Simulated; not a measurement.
## Ag2F: checking dH/dP = V

Level of theory: DFT r2SCAN, scalar-relativistic, plane waves, PAW. Run with 500 eV cutoff, 18×18×8 k-mesh, Gaussian smearing of 0.10 eV, no spin polarisation.

The relaxed crystal:

```yaml
crystal:
  lattice:
    - [2.99600, 0.00000, 0.00000]
    - [-1.49800, 2.59461, 0.00000]
    - [0.00000, 0.00000, 5.72190]
  atoms:
    - { symbol: Ag, position: [0.66667, 0.33333, 0.30680] }
    - { symbol: Ag, position: [0.33333, 0.66667, 0.69320] }
    - { symbol: F, position: [0.00000, 0.00000, 0.00000] }
```

Cell and atoms were relaxed at each target pressure within the start's symmetry (P-3m1), at zero temperature; other phases can be more stable under pressure. H = E + PV with P the target; E is the free energy at the smearing used, whose derivative the pressure is, per atom and counted from zero pressure.

A cell with an odd number of electrons and no spin polarisation is a metal by construction and may be lower with spin.

```tsv
P (GPa)	V (Å³/atom)	E − E0 (meV)	H − H0 (meV)
0	14.826	0.0	0.0
3	14.381	4.0	273.3
8	13.791	23.8	712.4
15	13.167	67.9	1300.6
30	12.233	195.9	2486.5
60	11.082	509.6	4659.7
```

Question: Thermodynamics gives dH/dP = V along a relaxed path. Integrate V over P by the trapezoid rule and compare with the computed enthalpies.

Answer: With 1 eV/Å³ = 160.22 GPa, each step adds the mean volume times ΔP / 160.22:
```
P (GPa)  ∫V dP (meV) H − H0 (meV) difference (meV)
      3        273.4         273.3               0.2
      8        713.0         712.4               0.6
     15       1301.9        1300.6               1.3
     30       2491.0        2486.5               4.5
     60       4673.8        4659.7              14.1
```

V(P) curves upward, so the trapezoid rule runs high; integrating a smooth curve through the same points puts that excess at about 13.8 meV at 60 GPa, against the 14.1 meV found.

Question: At 60 GPa, how much of the enthalpy change is stored energy and how much is the PV term?

Answer: E rises by 510 meV/atom and PV is 60 × 11.082 / 160.22 = 4150 meV/atom, so PV makes 89 % of ΔH. So between rival structures at high pressure a small difference in volume can outweigh the difference in energy: 1 % of this volume is worth 41.5 meV/atom at this pressure.

Question: What bulk modulus do the lowest pressures give, and how is the compression shared among the axes?

Answer: From the pressures that the runs reached, -2.99 GPa (15.388 Å³) and 2.97 GPa (14.381 Å³), B = −ΔP/Δln V = 5.96 / 0.0677 = 88 GPa, a mean over that range. The linear compressibilities −Δln(length)/ΔP are 5.48 along a, 5.48 along b, 0.39 along c (in TPa⁻¹). With fixed angles they add up to 1/B: 11.34 against 11.34. Softest: a and b, at 48 % of the volume change per axis.

Timing: 7 of the runs behind this (inputs of 3 atoms) took 38 s to 2.2 min of wall time each (median 45 s), on one thread (processor not recorded). Among them: r2SCAN cell relaxation, 2.2 min. The program was a development build.
